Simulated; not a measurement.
# GaN: Gd on a Ga site

All numbers are calculated (PBE, collinear spin, no spin-orbit coupling; PAW set soft_2, 420 eV, k-mesh 2×2×2 shifted by half a step), not measured.

The relaxed host crystal (Kohn–Sham gap 1.71 eV):

```
CELL_PARAMETERS angstrom
3.21836 0.00000 0.00000
-1.60918 2.78718 0.00000
0.00000 0.00000 5.24311
ATOMIC_POSITIONS crystal
Ga 0.66667 0.33333 0.49913
Ga 0.33333 0.66667 0.99913
N 0.66667 0.33333 0.87587
N 0.33333 0.66667 0.37587
```

Supercell of 36 atoms, rows of the matrix [[2,1,1],[-1,1,1],[-1,-2,1]] times the cell vectors; Gd on a Ga site at (0.667, 0.333, 0.499) in fractions of the cell above. Atoms are relaxed at the host's cell.

Distances from the Gd atom (Å), by shell of the perfect crystal:

| shell | perfect crystal | relaxed, charge 0 |
| --- | --- | --- |
| 4 N | 1.97 | 2.20 (2.20 to 2.22) |
| 12 Ga | 3.22 | 3.26 (3.25 to 3.28) |
| 1 N | 3.27 | 3.23 |

| charge | moment of the cell (μB) | moment on Gd (μB) | 4f electrons on Gd | gap of the cell on the mesh (eV) | carriers |
| --- | --- | --- | --- | --- | --- |
| 0 | 7.00 | 6.73 | 7.1 | 2.87 | none in the bands |

On this mesh the host's own supercell has a gap of 3.09 eV.

What do these numbers say about the valence and the carriers?

The moment on Gd matches Gd3+ (4f7) at charge 0.

Formation energy of the neutral defect: -0.49 eV, taking atoms from and to the elements' standard states (no corrections for gases), so it belongs to those chemical potentials alone.

A negative value doesn't mean that the atoms enter by themselves: with the elements as reservoirs, compounds of them would form first.

Caveats: Gd without a U keeps its half-filled shell, but its 4f levels lie too near the Fermi level; open f or d shells may hold a state above the lowest; semilocal functionals make gaps too small, which shifts levels too; small supercell, so energies and levels can be off by tenths of an eV; the atoms kept the symmetry of the start, so a distorted state could lie lower.

In the neutral cell, Gd replaces Ga as an isovalent ion. Three electrons go into bonding with nitrogen and the half-filled 4f shell stays behind, which accounts for both the cell moment of 7.00 μB and the absence of carriers. Substitution therefore supplies a local spin but does not by itself dope the crystal.

The larger Gd ion pushes its four N neighbours out from 1.97 to about 2.20 Å, while the Ga shell moves only from 3.22 to 3.26 Å. The misfit is thus taken up mainly by the nearest bonds; the single more distant N breaks the outward trend and moves slightly closer. The negative formation energy suggests that strong, largely ionic Gd–N bonding outweighs this strain.

The gaps of 2.87 and 3.09 eV exceed the host's 1.71 eV because the shifted mesh misses the zone centre, where GaN has its band edges, so neither is the fundamental gap. With one Gd per cell in a single spin arrangement, nothing follows about ferromagnetic order.

Timing: 4 of the runs behind this (inputs of 4 to 36 atoms) took 1.5 to 69 s of wall time each, on 8 threads of Arm Neoverse V1. Among them: PBE single point (36 atoms), 3.7 s; PBE cell relaxation (4 atoms), 5.6 s; PBE relaxation (36 atoms), 69 s. Launch command: `dft run input.yaml --threads 8 --pin off --max-ram 16384MiB --backend cpu --events-out ev --progress --plain --runs-dir out`. The times give a sense of scale, and aren't a controlled comparison. The machines were shared, so the times are rough. The program was a development build.
